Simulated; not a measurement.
# AgI: the effect of exact exchange

Crystal: AgI.

```
I Ag
1.0
     0.00000    3.23650    3.23650
     3.23650    0.00000    3.23650
     3.23650    3.23650    0.00000
I Ag
1 1
Direct
  0.75000 0.75000 0.75000
  0.00000 0.00000 0.00000
```

Measurements of this composition are mostly on another form, of space group No. 229.

Alike in all runs:

* Program: an electronic-structure code
* Task: single point
* Functional: HSE06 form with a typed share of exact exchange
* Potentials or basis: built-in PAW
* Cutoff: 420 eV (not typed: the program's choice for these potentials)
* k mesh: 4 × 4 × 4
* Occupations: fermi-dirac, width 0.05 eV
* Spin: no spin polarisation

Question: One run gave: gap on the mesh 2.52 eV. Which exact exchange did it use?
A. 0.05
B. 0.5
C. 0.2
D. 0.25
E. 0.4

Answer: D.

```csv
exact exchange,gap on the mesh (eV)
0.05,1.57
0.1,1.80
0.15,2.04
0.2,2.28
0.25,2.52
0.3,2.76
0.4,3.25
0.5,3.75
```

Caveats: all runs use coarse meshes; spin-orbit coupling is left out, which moves the levels of the heavy elements.

Cost: 8 timed runs behind this (inputs of 2 atoms) took 13 to 16 s of wall time each (median 13 s), on 2 threads of Arm Neoverse V1. The hosts were shared, so the times are rough. The program was a development build.
